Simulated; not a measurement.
# SnS: stress in a strained cell

Aim: deform SnS (equal xy, yz and zx engineering shear strains of +2 %) and compute stress, forces and field gradients with LAPW, PAW and all-electron datasets made for the crystal.

Method: DFT PBEsol, scalar-relativistic.

## 1. The structure to begin with

Symmetry: Fm-3m, No. 225, cubic system. The conventional cell has a = 5.800 Å, b = 5.800 Å, c = 5.800 Å, α = 90.00°, β = 90.00°, γ = 90.00°. Sn (site symmetry m-3m) is surrounded by 6 S at 2.90 Å. S (site symmetry m-3m) has 6 Sn at 2.90 Å as nearest neighbours.

As a file:

```cif
data_structure
_symmetry_space_group_name_H-M 'Fm-3m'
_symmetry_Int_Tables_number 225
_cell_length_a 5.8000
_cell_length_b 5.8000
_cell_length_c 5.8000
_cell_angle_alpha 90.000
_cell_angle_beta 90.000
_cell_angle_gamma 90.000
_cell_volume 195.11
loop_
_atom_site_label
_atom_site_type_symbol
_atom_site_symmetry_multiplicity
_atom_site_Wyckoff_symbol
_atom_site_fract_x
_atom_site_fract_y
_atom_site_fract_z
_atom_site_occupancy
Sn1 Sn 4 b 0.50000 0.00000 0.00000 1
S1 S 4 a 0.00000 0.00000 0.00000 1
```

The file gives the conventional cell by its symmetry; the runs use the cell typed in the input.

Atoms are numbered in the order of the input: Sn1, S2.

## 2. After the deformation

Space group Fm-3m before, R-3m after.

## 3. Full-potential LAPW

Input file input.yaml:

```yaml
crystal:
  lattice:
    - [0.058, 2.929, 2.929]
    - [2.929, 0.058, 2.929]
    - [2.929, 2.929, 0.058]
  atoms:
    - { symbol: Sn, position: [0.5, 0.5, 0.5] }
    - { symbol: S, position: [0.0, 0.0, 0.0] }
kpoints:
  mp_grid: { grid: [9, 9, 9] }
  band_path:
    path:
      - [0.0, 0.0, 0.0]
      - [0.5, 0.5, 0.5]
      - [0.2451701269, 0.5, 0.7548298731]
      - [-0.2451701269, 0.2451701269, 0.5]
      - [0.0, 0.0, 0.5]
      - [0.0, 0.0, 0.0]
      - [-0.3725850634, 0.0, 0.3725850634]
      - [0.0, 0.3725850634, 0.6274149366]
      - [0.0, 0.5, 0.5]
    npoints: 5
scf:
  occupations: { method: fermi_dirac, width: 0.03 }
hamiltonian:
  xc: pbesol
  pseudopotentials: { kind: all_electron, lapw: { basis_error: 0.0005 } }
output:
  forces: true
  stress: true
  eigenvalues: true
```

On the command line:

```
$ dft run input.yaml --threads 1 --pin off --max-ram 3072MiB --backend cpu --events-out ev --progress --plain --runs-dir out
```

The program printed, shortened:

```text
LAPW: plane waves up to 7.178 Å⁻¹, error target 5.0e-4 eV per atom; small_component_spin mean_spin; S in spheres of 1.295 Å, 14 of its electrons in bands, Dirac shells []; Sn in spheres of 1.605 Å, 22 of its electrons in bands, Dirac shells []
[...]
Pseudopotentials: kind: all_electron
Pseudopotential: Sn, LAPW, valence charge 22, Koelling and Harmon's equation, gaussian nucleus
Pseudopotential: S, LAPW, valence charge 14, Koelling and Harmon's equation, gaussian nucleus
Functional definition: PBEsol
[...]
Crystal: 2 atoms, lattice volume = 48.763 Å³
Basis set: ecut = 196.28383955547702 eV, 313 PW (Γ), exchange–correlation at level 2
Bands: 22, of which v1, the nominal top of the filled ones, is band 18 counted from 1 (17 counted from 0)
Symmetry: 12 space group operations
Space group: R-3m (ITA 166), of the structure as read, at distance tolerance 3.7e-5 Å
k-points: 85 of 729
[...]
SCF iter   1: F=—  HF=-178861.722357 eV  |F-HF|=—  |Δ(HF+E_count)|=         —  Δρ=2.85e-2  dr2=8.55e-1  ethr=2.38e-3  ⟨swp⟩=2.0  Hψ=12282  notcnv=0
[...]
SCF iter   7: F=-178861.421528 eV  HF=-178861.421528 eV  |F-HF|=3.70e-9  |Δ(HF+E_count)|=   1.21e-8  Δρ=3.54e-6  dr2=6.09e-9  ethr=1.81e-9  ⟨swp⟩=2.0  Hψ=5611  notcnv=0
[...]
NSCF: frozen V_eff on 41 k-points
SCF converged after 7 iterations
Free energy (F): -178861.421528 eV
[...]
E sigma→0 (E₀):  -178861.421525 eV
Entropy (-TS):   -0.000005 eV (-0.003 meV/atom)
Fermi energy:    10.724389 eV
[...]
--- Forces (eV/Å), atoms counted from 1 ---
  atom   1  Sn     0.00000000     0.00000000    -0.00000000
  atom   2  S     -0.00000000     0.00000000    -0.00000000
[...]
--- Stress (GPa, compression-positive) ---
       -1.690981      -0.420942      -0.420942
       -0.420942      -1.690981      -0.420942
       -0.420942      -0.420942      -1.690981
  P = ⅓ Tr σ = -1.6910 GPa (-16.910 kbar)
--- Band table (eV; the first three rows and the last of 85) ---
  k-point 0: bands = ["-194.9104", "-139.9747", "-139.9698", "-139.9698", "-118.8718", "-74.7084", "-74.7084", "-74.7056", "-11.0296", "-11.0296", "-11.0275", "-11.0208", "-11.0208", "-3.4805", "5.6656", "7.7813", "8.0248", "8.0248", "15.3064", "15.3064", "15.3267", "16.1213"]
[...]
```

It took 24 s on 1 thread of Intel Xeon Platinum 8175M at 2.50GHz (Skylake/Cascade Lake), shared host; peak memory 0.43 GiB.

Result: pressure -1.69 GPa; gap 0.12 eV, indirect from T to H0–L.

## 4. PAW with frozen cores

Input file input.yaml:

```yaml
crystal:
  lattice:
    - [0.058, 2.929, 2.929]
    - [2.929, 0.058, 2.929]
    - [2.929, 2.929, 0.058]
  atoms:
    - { symbol: Sn, position: [0.5, 0.5, 0.5] }
    - { symbol: S, position: [0.0, 0.0, 0.0] }
kpoints:
  mp_grid: { grid: [9, 9, 9] }
scf:
  occupations: { method: fermi_dirac, width: 0.03 }
hamiltonian:
  xc: pbesol
  pseudopotentials: { kind: paw }
output:
  forces: true
  stress: true
  eigenvalues: true
  efg: { contact_densities: true }
  write_density: true
  write_potential: true
  elf: true
  volumetric_format: npy
```

On the command line:

```
$ dft run input.yaml --threads 1 --pin off --max-ram 3072MiB --backend cpu --events-out ev --progress --plain --runs-dir out
```

The program printed, shortened:

```text
Sn: output.efg is read without spin–orbit coupling, which moves field gradients at and beside such atoms by some per cent and up to a factor of two; PAW files take it under magnetization.noncollinear and magnetization.spin_orbit
[...]
Pseudopotentials: kind: paw
Pseudopotential: Sn, paw, valence charge 14, recommended cutoff 420 eV (normal)
Pseudopotential: S, paw, valence charge 6, recommended cutoff 420 eV (normal)
Functional definition: PBEsol
[...]
Crystal: 2 atoms, lattice volume = 48.763 Å³
Basis set: ecut = 420 eV, 947 PW (Γ), exchange–correlation on 60×60×60 points (8 copies of the dense FFT grid, shifted against one another)
Bands: 14, of which v1, the nominal top of the filled ones, is band 10 counted from 1 (9 counted from 0)
Symmetry: 12 space group operations
Space group: R-3m (ITA 166), of the structure as read, at distance tolerance 3.7e-5 Å
k-points: 85 of 729
[...]
--- Forces (eV/Å), atoms counted from 1 ---
  atom   1  Sn     0.00000000     0.00000000    -0.00000000
  atom   2  S     -0.00000000     0.00000000     0.00000000
[...]
--- Stress (GPa, compression-positive) ---
       -1.697439      -0.421454      -0.421454
       -0.421454      -1.697439      -0.421454
       -0.421454      -0.421454      -1.697439
  P = ⅓ Tr σ = -1.6974 GPa (-16.974 kbar)
--- PAW observables at the nuclei: V_zz in 10²¹ V/m², potentials from the cell's mean, atoms counted from 1 ---
  atom   1  Sn V_zz =    -0.132874   η = 0.0000   by run symmetry: allowed
            electrostatic potential = -8171.102468 V   contact ρ = 1234705.879650 e/Å³
  atom   2  S  V_zz =    +0.533875   η = 0.0000   by run symmetry: allowed
            electrostatic potential = -1634.922042 V   contact ρ = 19705.123324 e/Å³
--- Band table (eV; the first three rows and the last of 85) ---
  k-point 0: bands = ["-13.0142", "-13.0142", "-13.0116", "-13.0049", "-13.0049", "-5.4640", "3.6814", "5.7983", "6.0420", "6.0420", "13.3227", "13.3227", "13.3432", "14.1381"]
[...]
```

It took 6.9 s on 1 thread of Intel Xeon Platinum 8175M at 2.50GHz (Skylake/Cascade Lake), shared host; peak memory 0.46 GiB.

In short: pressure -1.70 GPa; gap on the k mesh 0.47 eV (an odd mesh misses the zone boundary); Vzz Sn1 -0.13 (η = 0.00), S2 0.53 (η = 0.00) (10²¹ V/m²).

The fields are shown in the conventional cell of this run's space group, carried over from its grid by interpolation.

Density in a lattice plane of the grid's cell (edges 4.06 and 10.25 Å, at 0.000 of the third edge), which holds Sn and S.

Ten even steps from ' ' (-0.02 e/Å³) to '@' (14.98 e/Å³):
```
                    
                    
                    
                    
                    
                    
                    
                    
--..              ..
@@++              ++
--..              ..
                    
                    
                    
                    
                    
                    
                    
                    
                    
```
Columns run along the first of these edges and rows up along the second, over one cell in 10 and 20 even steps from the bottom left corner. Atoms in the plane (fractional): Sn at (0.00, 0.50), S at (0.00, 0.00).

ELF in the same plane.

Ten even steps from '0' (0.01) to '9' (0.85):
```
7996111699
9862232268
3212333212
0012333210
0002343200
0014676410
2114787411
4332464233
1243111342
0033101330
1243111342
4332464233
2114787411
0014676410
0002343200
0012333210
3212333212
9862232268
7996111699
0597202795
```
Columns run along the first of these edges and rows up along the second, over one cell in 10 and 20 even steps from the bottom left corner. Atoms in the plane (fractional): Sn at (0.00, 0.50), S at (0.00, 0.00).

Both are smooth fields of the valence electrons: close to the nuclei they are not physical.

Outside the cores ELF peaks at 0.86 in the shell around S, 0.8 Å from S.

## 5. All-electron PAW on datasets made for the crystal

input.yaml, as its differences from that of step 4:

```diff
@@ -14,3 +14,3 @@
   xc: pbesol
-  pseudopotentials: { kind: paw }
+  pseudopotentials: { kind: all_electron, datasets: crystal }
 output:
@@ -20,5 +20 @@
   efg: { contact_densities: true }
-  write_density: true
-  write_potential: true
-  elf: true
-  volumetric_format: npy
```

On the command line:

```
$ dft run input.yaml --threads 1 --pin off --max-ram 3072MiB --backend cpu --events-out ev --progress --plain --runs-dir out
```

The program printed, shortened:

```text
[...]
Sn: output.efg is read without spin–orbit coupling, which moves field gradients at and beside such atoms by some per cent and up to a factor of two; PAW files take it under magnetization.noncollinear and magnetization.spin_orbit
[...]
Pseudopotentials: kind: all_electron
Pseudopotential: Sn, paw, valence charge 14, recommended cutoff 260 eV (normal), Koelling and Harmon's equation, gaussian nucleus
Pseudopotential: S, paw, valence charge 6, recommended cutoff 260 eV (normal), Koelling and Harmon's equation, gaussian nucleus
Functional definition: PBEsol
[...]
Crystal: 2 atoms, lattice volume = 48.763 Å³
Basis set: ecut = 260 eV, 477 PW (Γ), exchange–correlation on 48×48×48 points (8 copies of the dense FFT grid, shifted against one another)
Bands: 14, of which v1, the nominal top of the filled ones, is band 10 counted from 1 (9 counted from 0)
Symmetry: 12 space group operations
[...]
--- Forces (eV/Å), atoms counted from 1 ---
  atom   1  Sn     0.00000000     0.00000000    -0.00000000
  atom   2  S      0.00000000     0.00000000    -0.00000000
[...]
--- Stress (GPa, compression-positive) ---
       -1.691085      -0.420947      -0.420947
       -0.420947      -1.691085      -0.420947
       -0.420947      -0.420947      -1.691085
  P = ⅓ Tr σ = -1.6911 GPa (-16.911 kbar)
--- PAW observables at the nuclei: V_zz in 10²¹ V/m², potentials from the cell's mean, atoms counted from 1 ---
  atom   1  Sn V_zz =    -0.153434   η = 0.0000   by run symmetry: allowed
            electrostatic potential = -8169.156872 V   contact ρ = 1234605.637353 e/Å³
  atom   2  S  V_zz =    +0.533008   η = 0.0000   by run symmetry: allowed
            electrostatic potential = -1633.495964 V   contact ρ = 19723.066171 e/Å³
--- Band table (eV; the first three rows and the last of 85) ---
  k-point 0: bands = ["-11.0295", "-11.0295", "-11.0274", "-11.0208", "-11.0208", "-3.4805", "5.6657", "7.7813", "8.0248", "8.0248", "15.3065", "15.3065"]
[...]
```

It took 12 s on 1 thread of Intel Xeon Platinum 8175M at 2.50GHz (Skylake/Cascade Lake), shared host; peak memory 0.51 GiB.

Read from it: pressure -1.69 GPa; gap on the k mesh 0.47 eV (an odd mesh misses the zone boundary); Vzz Sn1 -0.15 (η = 0.00), S2 0.53 (η = 0.00) (10²¹ V/m²).

## 6. Stress and forces compared

Stress (GPa, compression positive):

```
          method     xx     yy     zz     yz     xz     xy
            LAPW  -1.69  -1.69  -1.69  -0.42  -0.42  -0.42
             PAW  -1.70  -1.70  -1.70  -0.42  -0.42  -0.42
crystal datasets  -1.69  -1.69  -1.69  -0.42  -0.42  -0.42
```

| method | pressure (GPa) | gap on the k mesh (eV) | Vzz Sn1 (10²¹ V/m²) | Vzz S2 (10²¹ V/m²) | SCF cycles, all passes |
| --- | --- | --- | --- | --- | --- |
| LAPW | -1.69 | 0.47 | – | – | 7 |
| PAW | -1.70 | 0.47 | -0.13 | 0.53 | 6 |
| crystal datasets | -1.69 | 0.47 | -0.15 | 0.53 | 8 |

## 7. Results

| quantity | value |
| --- | --- |
| pressure | LAPW -1.69, PAW -1.70, crystal datasets -1.69 GPa |
| largest shear or deviatoric stress (LAPW) | 0.42 GPa |

In words: The largest part of the stress beyond the pressure is 0.42 GPa in size; the atoms are carried along and not relaxed. No run of the undeformed cell stands beside it, so the pressure holds what the given cell had before the change. PAW: stress within 0.01 GPa of LAPW. Crystal datasets: stress within 0.01 GPa of LAPW.
